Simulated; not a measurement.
**Barrier of one jump, Li in BP**

Theory: DFT PBE, scalar-relativistic, plane waves, PAW. Settings: 420 eV cutoff, 2×2×2 k-mesh, shifted by half a step, Gaussian smearing of 0.02 eV, no spin polarisation.

Host crystal, relaxed:

```cif
data_structure
_symmetry_space_group_name_H-M 'P 1'
_symmetry_Int_Tables_number 1
_cell_length_a 3.1997
_cell_length_b 3.1997
_cell_length_c 5.3056
_cell_angle_alpha 90.000
_cell_angle_beta 90.000
_cell_angle_gamma 120.000
_cell_volume 47.04
loop_
_atom_site_label
_atom_site_type_symbol
_atom_site_fract_x
_atom_site_fract_y
_atom_site_fract_z
_atom_site_occupancy
B1 B 0.66667 0.33333 0.50038 1
B2 B 0.33333 0.66667 0.00038 1
P1 P 0.66667 0.33333 0.87462 1
P2 P 0.33333 0.66667 0.37462 1
```

In a supercell of 32 host sites, interstitial Li hops to an equivalent place, moving 2.65 Å between the relaxed ends. Climbing-image nudged elastic band at fixed cell with images 0 (start) to 6 (end), the path measured over all atoms, converged to 0.05 eV/Å; the order of the saddle wasn't checked, and the small cell leaves errors of about a tenth of an eV.

Supercell rows in host cell vectors: -1 1 -1; 1 -1 -1; -2 -2 1. Li was set at (0.000, 0.000, 0.208) of the host cell.

At the relaxed start Li has 1 B at 2.07 Å, 2 B at 2.08 Å, 1 P at 2.24 Å, 2 P at 2.26 Å, 3 P at 2.41 Å.

A cell with an odd number of electrons and no spin polarisation is a metal by construction and may be lower with spin.

(1) How high is the barrier, and where does the atom pass?

Results:

(1) 1.57 eV at image 3, where Li has 2 B at 1.96 Å, 1 B at 1.97 Å, 3 P at 2.02 Å.

Cost: 1 run of about 11 core-minutes, on Intel Xeon Processor @ 2.50GHz (Skylake/Cascade Lake) (shared hosts).